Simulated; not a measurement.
# Sn7PbO16: the cost of one run

All numbers below are computed with an electronic-structure code (DFT PBEsol, scalar-relativistic, plane waves, PAW).

3 further runs of the same task are left out: 3 set aside as unsound or not needed.

## Step 1: The starting structure

The cell holds 24 atoms (O16PbSn7): a = 6.744 Å, b = 6.744 Å, c = 8.001 Å, α = 114.92°, β = 114.92°, γ = 90.00°.

The coordinates of this cell stand in the input of its own run.

The host was relaxed before at PBEsol: a = 4.768 Å, b = 4.768 Å, c = 3.212 Å, α = 90.00°, β = 90.00°, γ = 90.00° (conventional cell), 12.174 Å³/atom.

Places, in fractions of the supercell: Pb in place of Sn at (0.625, 0.125, 0.250). The start keeps the symmetry of the ideal site.

Earlier runs gave the host's free energy in this supercell, -56572.269 eV, its gap, 0.92 eV.

## Step 2: Charge 0, atoms relaxed

input.yaml

```yaml
crystal:
  lattice:
    - [-4.7684401124, 4.7684401124, 0.0]
    - [-4.7684401124, -4.7684401124, 0.0]
    - [4.7684401124, 0.0, 6.4247916922]
  atoms:
    - { symbol: Pb, position: [0.625, 0.125, 0.25] }
    - { symbol: Sn, position: [0.875, 0.375, 0.75] }
    - { symbol: Sn, position: [0.125, 0.625, 0.25] }
    - { symbol: Sn, position: [0.375, 0.875, 0.75] }
    - { symbol: Sn, position: [0.5, 0.5, 0.0] }
    - { symbol: Sn, position: [0.75, 0.75, 0.5] }
    - { symbol: Sn, position: [0.0, 0.0, 0.0] }
    - { symbol: Sn, position: [0.25, 0.25, 0.5] }
    - { symbol: O, position: [0.9312544453, 0.125, 0.25] }
    - { symbol: O, position: [0.1812544453, 0.375, 0.75] }
    - { symbol: O, position: [0.4312544453, 0.625, 0.25] }
    - { symbol: O, position: [0.6812544453, 0.875, 0.75] }
    - { symbol: O, position: [0.3187455547, 0.125, 0.25] }
    - { symbol: O, position: [0.5687455547, 0.375, 0.75] }
    - { symbol: O, position: [0.8187455547, 0.625, 0.25] }
    - { symbol: O, position: [0.0687455547, 0.875, 0.75] }
    - { symbol: O, position: [0.5, 0.1937455547, 0.0] }
    - { symbol: O, position: [0.75, 0.4437455547, 0.5] }
    - { symbol: O, position: [0.0, 0.6937455547, 0.0] }
    - { symbol: O, position: [0.25, 0.9437455547, 0.5] }
    - { symbol: O, position: [0.5, 0.8062544453, 0.0] }
    - { symbol: O, position: [0.75, 0.0562544453, 0.5] }
    - { symbol: O, position: [0.0, 0.3062544453, 0.0] }
    - { symbol: O, position: [0.25, 0.5562544453, 0.5] }
  host:
    lattice:
      - [4.7684401124, 0.0, 0.0]
      - [0.0, 4.7684401124, 0.0]
      - [0.0, 0.0, 3.2123958461]
    atoms:
      - { symbol: Sn, position: [0.5, 0.5, 0.5] }
      - { symbol: Sn, position: [0.0, 0.0, 0.0] }
      - { symbol: O, position: [0.1937455547, 0.8062544453, 0.5] }
      - { symbol: O, position: [0.8062544453, 0.1937455547, 0.5] }
      - { symbol: O, position: [0.3062544453, 0.3062544453, 0.0] }
      - { symbol: O, position: [0.6937455547, 0.6937455547, 0.0] }
basis:
  ecutwfc: 420
  xc_grid: 2
kpoints:
  mp_grid: { grid: [3, 3, 3], shift: [0.0, 0.0, 0.0] }
hamiltonian:
  xc: pbesol
scf:
  occupations: { method: gaussian, width: 0.02 }
output:
  forces: true
  stress: false
  eigenvalues: true
  charged_corrections: { defect_position: [0.625, 0.125, 0.25] }
  write_density: true
  write_potential: true
  elf: true
  volumetric_format: npy
relax:
  adjacent_minimum: "off"
  f_tol: 0.03
  max_steps: 40
```

Command:

```console
> dft run input.yaml --threads 8 --pin off --max-ram 16384MiB --backend cpu --events-out ev --progress --plain --runs-dir out
```

What time and memory should one allow on 8 threads of Arm Neoverse V2, shared host?

About 16 s, with a peak of 1.6 GiB.
